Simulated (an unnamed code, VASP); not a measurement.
# Two plane-wave programs on CsH

```
CELL_PARAMETERS angstrom
0.03744 3.19104 3.13972
3.19882 0.01985 3.15731
3.23626 3.24607 -0.01759
ATOMIC_POSITIONS crystal
Cs 0.00000 0.00000 0.00000
H 0.50000 0.50000 0.50000
```

Change from the starting cell: cell strained at random at fixed volume.

Alike in both runs: task electric field gradients; functional r2SCANh; k mesh 4 × 4 × 4; occupations fermi-dirac, width 0.05 eV; no spin polarisation.

```csv
,VASP,unnamed code
version,VASP 6.6.1,unnamed code
potentials or method,"VASP PAW PBE potentials, release 64 (Cs_sv, H_s)",unnamed-code PAW
plane-wave cutoff (eV),400,500
valence electrons in the cell,10,10
```

VASP gave:

| Property | Result |
| --- | --- |
| gap on the k mesh at the Fermi level (eV) | 3.23 |
| least direct gap on the mesh (eV) | 3.24 |
| pressure (GPa) | 0.0 |
| largest component of the traceless stress (GPa) | 0.22 |
| Vzz of the field gradient on the site that differs most (V/Å²) | 13.8 |

**Question.** Which values does the unnamed code return?

**Answer.** gap on the k mesh at the Fermi level (eV): 3.25; least direct gap on the mesh (eV): 3.25; pressure (GPa): 0.0; largest component of the traceless stress (GPa): 0.22; Vzz of the field gradient on the site that differs most (V/Å²): 14.2.

Caveats: the k mesh is coarse (spacing up to 0.43 Å⁻¹), so the values aren't converged, least of all with exact exchange; spin-orbit coupling is left out, which moves the levels of the heavy elements; the PAW data sets were made with another functional, which shifts forces and pressure a little (VASP); the PAW data sets come from PBE, with cores solved anew for the run's functional, which leaves a small shift of forces and pressure (unnamed code); the thresholds are loose for stress (unnamed code). A k mesh can miss the band edges.

Time and hardware:

|  | VASP | unnamed code |
| --- | --- | --- |
| wall time | not given | 33 s |
| run on | 1 core | 2 threads |
| processor | AMD EPYC 7R43 (Zen 3) | Intel Xeon Platinum 8375C (Ice Lake) |
| launch command | `mpirun -np 1 vasp_std > vasp.out` | `dft run input.yaml --threads 2 --pin off --max-ram 5632MiB --backend cpu --events-out ev --progress --plain --runs-dir out` |

Each time is that of a single run on a shared host, so it is rough. A time includes anything else that the run computed. The unnamed code was a development build. These times show the scale of the cost.
